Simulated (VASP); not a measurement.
DyN:

```xyz
2
Lattice="0.0000 2.4525 2.4525 2.4525 0.0000 2.4525 2.4525 2.4525 0.0000" Properties=species:S:1:pos:R:3 pbc="T T T"
Dy    0.0000    0.0000    0.0000
N     2.4525    2.4525    2.4525
```

```yaml
Program: VASP 6.6.1
Task: relaxation of cell and atoms
Functional: PBEsol
Dispersion: rVV10
Potentials_or_basis: VASP PAW PBE potentials, release 64 (Dy, N)
Cutoff: 600 eV
k_mesh: 9 × 9 × 9
Occupations: fermi-dirac, width 0.05 eV
Spin: collinear spin, ferromagnetic start
Starting_moments: "[5.0, 0.0] μB"
```

At the start: pressure -8.2 GPa; volume 14.75 Å³/atom.

**Question.** Where does the relaxation end?

**Answer.** Over 4 steps the energy falls by 19.3 meV/atom and the volume is 13.91 Å³/atom (-5.7 %); space group Fm-3m (No. 225, to 0.05 Å); moment 5.03 μB per cell.

The path:
```csv
step,energy change (eV),largest force (eV/Å),pressure (GPa),volume (Å³)
1,0.0000,0.0000,-8.20,29.50
2,0.0004,0.0000,9.26,26.40
3,-0.0384,0.0000,-0.61,27.92
4,-0.0387,0.0000,-0.09,27.82
```

Final structure:
```cif
data_structure
_symmetry_space_group_name_H-M 'P 1'
_symmetry_Int_Tables_number 1
_cell_length_a 3.4011
_cell_length_b 3.4011
_cell_length_c 3.4011
_cell_angle_alpha 60.000
_cell_angle_beta 60.000
_cell_angle_gamma 60.000
_cell_volume 27.82
loop_
_atom_site_label
_atom_site_type_symbol
_atom_site_fract_x
_atom_site_fract_y
_atom_site_fract_z
_atom_site_occupancy
Dy1 Dy 0.00000 0.00000 0.00000 1
N1 N 0.50000 0.50000 0.50000 1
```

Caveat: the magnetic or orbital state may not be the lowest; the PAW data sets were made with another functional, which shifts forces and pressure a little; without U or exact exchange the f levels are misplaced, which can close gaps and shift moments and volumes; pairwise dispersion overbinds metals, which lowers pressure and volume.

Timing: the VASP run behind this (2 atoms in its input) took 18 min of wall time on one MPI rank of Intel Xeon Platinum 8259CL (Skylake/Cascade Lake). The command was `mpirun -np 1 vasp_std > vasp.out`. The host was shared, so the time is rough.
